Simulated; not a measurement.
# O on a S site in BeS

Method: DFT PBE, scalar-relativistic, plane waves, PAW. Settings: 420 eV cutoff, 2×2×2 k-mesh, shifted by half a step, Gaussian smearing of 0.01 eV, collinear spin in charge +1, -1 alone.

Host crystal, relaxed:

```
CELL_PARAMETERS angstrom
0.00000 2.43806 2.43806
2.43806 0.00000 2.43806
2.43806 2.43806 0.00000
ATOMIC_POSITIONS crystal
Be 0.00000 0.00000 0.00000
S 0.75000 0.75000 0.75000
```

Supercell of 32 atoms, rows in host cell vectors: 1 1 1; 1 1 -3; -3 1 1. Atoms relax at the host's cell, keeping the symmetry that the supercell leaves at the site. The cell is small, so energies carry finite-size errors of tenths of an eV. The host's Kohn–Sham gap is 3.15 eV.

Defect: O on a S site, charge +1.

Command:

```bash
dft run input.yaml --threads 4 --pin off --max-ram 6144MiB --backend cpu --events-out ev --progress --plain --runs-dir out
```

The input:

```yaml
crystal:
  lattice:
    - [4.876118897, 4.876118897, 4.876118897]
    - [-4.876118897, -4.876118897, 4.876118897]
    - [4.876118897, -4.876118897, -4.876118897]
  atoms:
    - { symbol: Be, position: [0.75, 0.25, -0.0375424538], spin: 0.2 }
    - { symbol: Be, position: [-0.003131964, -0.0044409763, -0.003131964] }
    - { symbol: Be, position: [0.75, 0.4624575462, 0.75], spin: 0.2 }
    - { symbol: Be, position: [-0.0375424538, 0.25, 0.75], spin: 0.2 }
    - { symbol: Be, position: [0.2486909877, 0.003131964, 0.75] }
    - { symbol: Be, position: [0.2513090123, 0.7513090123, 0.0044409763] }
    - { symbol: Be, position: [0.4955590237, 0.496868036, -0.003131964] }
    - { symbol: Be, position: [0.75, 0.003131964, 0.2486909877] }
    - { symbol: Be, position: [0.75, 0.7486909877, 0.503131964] }
    - { symbol: Be, position: [-0.003131964, 0.496868036, 0.4955590237] }
    - { symbol: Be, position: [0.2486909877, 0.25, 0.503131964] }
    - { symbol: Be, position: [0.5375424538, 0.0375424538, 0.5375424538], spin: 0.2 }
    - { symbol: Be, position: [0.503131964, 0.7486909877, 0.75] }
    - { symbol: Be, position: [0.0044409763, 0.7513090123, 0.2513090123] }
    - { symbol: Be, position: [0.2513090123, 0.5044409763, 0.2513090123] }
    - { symbol: Be, position: [0.503131964, 0.25, 0.2486909877] }
    - { symbol: O, position: [0.75, 0.25, 0.75], spin: 0.2 }
    - { symbol: S, position: [-0.0053126098, 0.0042706416, 0.75] }
    - { symbol: S, position: [0.75, 0.4946873902, 0.5042706416] }
    - { symbol: S, position: [-0.0053126098, 0.25, 0.5042706416] }
    - { symbol: S, position: [0.2595832513, 0.0053126098, 0.5053126098] }
    - { symbol: S, position: [0.25, 0.75, 0.75] }
    - { symbol: S, position: [0.5042706416, 0.4946873902, 0.75] }
    - { symbol: S, position: [0.75, 0.0042706416, -0.0053126098] }
    - { symbol: S, position: [0.75, 0.75, 0.25] }
    - { symbol: S, position: [-0.0042706416, 0.4957293584, 0.2404167487] }
    - { symbol: S, position: [0.25, 0.25, 0.25] }
    - { symbol: S, position: [0.5053126098, 0.0053126098, 0.2595832513] }
    - { symbol: S, position: [0.5053126098, 0.7595832513, 0.5053126098] }
    - { symbol: S, position: [-0.0042706416, 0.7404167487, -0.0042706416] }
    - { symbol: S, position: [0.2404167487, 0.4957293584, -0.0042706416] }
    - { symbol: S, position: [0.5042706416, 0.25, -0.0053126098] }
  host:
    lattice:
      - [0.0, 2.4380594485, 2.4380594485]
      - [2.4380594485, 0.0, 2.4380594485]
      - [2.4380594485, 2.4380594485, 0.0]
    atoms:
      - { symbol: Be, position: [0.0, 0.0, 0.0] }
      - { symbol: S, position: [0.75, 0.75, 0.75] }
total_charge: 1
basis:
  ecutwfc: 420
  xc_grid: 2
kpoints:
  mp_grid: { grid: [2, 2, 2], shift: [0.5, 0.5, 0.5] }
hamiltonian:
  xc: pbe
scf:
  occupations: { method: gaussian, width: 0.01 }
output:
  forces: true
  stress: false
  eigenvalues: true
  populations: true
  charged_corrections:
    defect_position: [0.75, 0.25, 0.75]
    epsilon: [[7.282, 0.0, 0.0], [0.0, 7.282, 0.0], [0.0, 0.0, 7.282]]
  write_density: true
  write_potential: true
  elf: true
  volumetric_format: npy
magnetization:
  spin_polarized: true
relax:
  adjacent_minimum: "off"
  f_tol: 0.025
  max_steps: 45
```

From the output:

```
Warning: RAYON_NUM_THREADS=4 ignored (pool sized by the plan → 4); use --threads N
Crystal: 32 atoms, lattice volume = 463.749 Å³
Basis set: ecut = 420 eV, 8949 PW (Γ), exchange–correlation on 120×120×120 points (8 copies of the dense FFT grid, shifted against one another)
Bands: 96, of which v1, the nominal top of the filled ones, is band 64 counted from 1 (63 counted from 0)
Symmetry: 24 space group operations
Space group: I-43m (ITA 217), of the structure as read, at distance tolerance 7.7e-5 Å
k-points: 2 of 8 (time reversal used)
relax step   1: F+E_penalty+E_count = -15620.50218956 eV  Δ(F+E_penalty+E_count) = +0.000e0 eV  max|allowed force component| = 9.775e-2 eV/Å  Δτ_max = 0.0000 Å
relax step   2: F+E_penalty+E_count = -15620.50999845 eV  Δ(F+E_penalty+E_count) = -7.809e-3 eV  max|allowed force component| = 5.538e-2 eV/Å  Δτ_max = 0.0087 Å
relax step   3: F+E_penalty+E_count = -15620.51302555 eV  Δ(F+E_penalty+E_count) = -3.027e-3 eV  max|allowed force component| = 6.101e-3 eV/Å  Δτ_max = 0.0100 Å
SCF converged after 6 iterations
Free energy (F): -15620.513026 eV
E sigma→0 (E₀):  -15620.512041 eV
Fermi energy:    4.497464 eV
```

The relaxation gained 0.01 eV in 3 steps. Time: 32 s on 4 threads of Arm Neoverse V1, with other jobs on the host, peak memory 1.2 GiB.